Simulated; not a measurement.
Input and command of a calculation (plane waves; scalar-relativistic PAW potentials unless the input names others):

```yaml
crystal:
  lattice:
    - [0.09098664, 2.27706618, 2.27706618]
    - [2.39877072, 0.1674621, 2.20059072]
    - [2.39877072, 2.20059072, 0.1674621]
  atoms:
    - { symbol: Li, position: [0.0, 0.0, 0.0] }
basis:
  ecutwfc: 420
kpoints:
  mp_grid: { grid: [14, 14, 14] }
hamiltonian:
  xc: pbe
scf:
  occupations: { method: gaussian, width: 0.1 }
  mixing: { algorithm: broyden, beta: 0.95, ndim: 1, preconditioner: none }
  max_iter: 80
output:
  forces: true
  eigenvalues: true
  stress: true
```

```bash
dft run input.yaml --threads 1 --pin off --max-ram 1331MiB --backend cpu --events-out ev --progress --plain --runs-dir out
```

Abridged log:
```
Basis set: ecut = 420 eV, 433 PW (Γ), exchange–correlation on 48×48×48 points (8 copies of the dense FFT grid, shifted against one another)
Bands: 6, of which v1, the nominal top of the filled ones, is band 2 counted from 1 (1 counted from 0)
Symmetry: 4 space group operations
k-points: 744 of 2744
SCF iter   1: F=—  HF=-204.670108 eV  |F-HF|=—  |Δ(HF+E_count)|=         —  Δρ=4.70e-4  dr2=6.19e-5  ethr=1.77e-3  ⟨swp⟩=4.1  Hψ=34285  notcnv=0
SCF iter   2: F=—  HF=-204.670137 eV  |F-HF|=—  |Δ(HF+E_count)|=   2.81e-5  Δρ=4.74e-5  dr2=6.39e-7  ethr=2.06e-6  ⟨swp⟩=1.2  Hψ=10598  notcnv=0  κ⁻¹=1.0e0(r=1)
SCF iter   3: F=-204.670137 eV  HF=-204.670137 eV  |F-HF|=1.64e-9  |Δ(HF+E_count)|=   3.13e-7  Δρ=2.40e-6  dr2=3.38e-10  ethr=3.33e-9  ⟨swp⟩=4.9  Hψ=21989  notcnv=0
SCF 1 converged in 3 iterations: F = -204.670137 eV  dr2 = 3.38e-10
SCF converged after 3 iterations
Stability not checked: this state was not tested for a lower state beside it, because the mixer in use, unlike msr1, does not test its closes by its own steps (another_mixer; see scf.mixing.algorithm and scf.lower_state_search)
Free energy (F): -204.670137 eV
Harris-Foulkes:  -204.670137 eV  (|F-HF|=1.64e-9)
Internal energy: -204.667963 eV  (E = F + TS)
E sigma→0 (E₀):  -204.669050 eV
Entropy (-TS):   -0.002174 eV (-2.174 meV/atom)
Fermi energy:    0.805073 eV
--- Forces (eV/Å), atoms counted from 1 ---
  atom   1  Li     0.00000000     0.00000000     0.00000000
--- Stress (GPa, compression-positive) ---
       -1.317044      -0.626955      -0.626955
       -0.626955      -0.659151      -1.516274
       -0.626955      -1.516274      -0.659151
  P = ⅓ Tr σ = -0.8784 GPa (-8.784 kbar)
```

One setting here is unusual or wrong in general: mixing far too strong (scf.mixing: not typed → {"algorithm": "broyden", "beta": 0.95, "ndim": 1, "preconditioner": "none"}). For this cell it did little harm to the result: the run converged in 3 SCF iterations (reference: 6) with an energy at zero smearing within 0.01 meV/atom of the reference's, pressure -0.88 GPa, largest force 0.000 eV/Å, no gap on the mesh. A reference run from the same start on usual settings converged with pressure -0.88 GPa, largest force 0.000 eV/Å, no gap on the mesh.

Cost: of two timed runs behind this, the shorter took 11 s of wall time and the longer 12 s, on one thread (processor not recorded). Of these: PBE single point, 12 s. The program was a development build.
